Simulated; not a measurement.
## Cu2S under strains and displacements

The calculation used DFT PBEsol, scalar-relativistic, plane waves, PAW.

Cutoff 420 eV; k points 14×14×14 on the computed 3-atom cell (Γ-centred); Gaussian smearing, width 0.10 eV; no spin polarisation.

Reference cell:

```
CELL_PARAMETERS angstrom
0.00000 2.77648 2.77648
2.77648 0.00000 2.77648
2.77648 2.77648 0.00000
ATOMIC_POSITIONS crystal
Cu 0.75000 0.75000 0.75000
Cu 0.25000 0.25000 0.25000
S 0.00000 0.00000 0.00000
```

Each variant moves atoms of this cell by the vectors given, if any (Å), and then applies a symmetric strain (tensor components, Cartesian axes). The reference cell isn't relaxed at this level. Energies are per atom at zero smearing, counted from the lowest variant. Pressure is positive in compression.

1. strain (xx yy zz yz xz xy, %) 3.28 3.28 3.28 0.00 0.00 0.00
2. strain (xx yy zz yz xz xy, %) -2.29 -2.29 -2.29 0.00 0.00 0.00
3. strain (xx yy zz yz xz xy, %) -2.77 -2.77 -2.77 0.00 0.00 0.00
4. strain (xx yy zz yz xz xy, %) -2.62 -2.62 -2.62 0.00 0.00 0.00
5. strain (xx yy zz yz xz xy, %) 1.81 1.81 1.81 0.00 0.00 0.00
6. strain (xx yy zz yz xz xy, %) -0.69 -0.69 -0.69 0.00 0.00 0.00
7. strain (xx yy zz yz xz xy, %) -1.43 -1.43 -1.43 0.00 0.00 0.00
8. strain (xx yy zz yz xz xy, %) 0.00 0.00 0.00 0.00 0.00 0.00
9. strain (xx yy zz yz xz xy, %) -1.95 -1.95 -1.95 0.00 0.00 0.00
10. strain (xx yy zz yz xz xy, %) -1.52 -1.52 -1.52 0.00 0.00 0.00
11. strain (xx yy zz yz xz xy, %) 2.02 2.02 2.02 0.00 0.00 0.00
12. strain (xx yy zz yz xz xy, %) 0.34 0.34 0.34 0.00 0.00 0.00

```tsv
variant	ΔE (meV/atom)	P (GPa)	largest force (eV/Å)	gap on mesh (eV)	space group
1	87.4	-11.76	0.00	0	Fm-3m
2	3.2	3.14	0.00	0	Fm-3m
3	8.4	5.22	0.00	0	Fm-3m
4	6.5	4.55	0.00	0	Fm-3m
5	44.2	-9.10	0.00	0	Fm-3m
6	2.8	-2.64	0.00	0	Fm-3m
7	0.0	-0.16	0.00	0	Fm-3m
8	?	?	?	?	?
9	?	?	?	?	?
10	?	?	?	?	?
11	?	?	?	?	?
12	14.2	-5.64	0.00	0	Fm-3m
```

Problem. Give the withheld rows.

Solution.
```
variant  ΔE (meV/atom) P (GPa) largest force (eV/Å) gap on mesh (eV) space group
      8            9.6    -4.71                  0.00                 0        Fm-3m
      9            1.1     1.79                  0.00                 0        Fm-3m
     10            0.0     0.18                  0.00                 0        Fm-3m
     11           49.5    -9.52                  0.00                 0        Fm-3m
```

Run times: 12 timed runs behind this (PBEsol single point; inputs of 3 atoms) took 2.9 to 4.1 s of wall time each (median 3.1 s), on one thread (processor not recorded). The program was a development build.
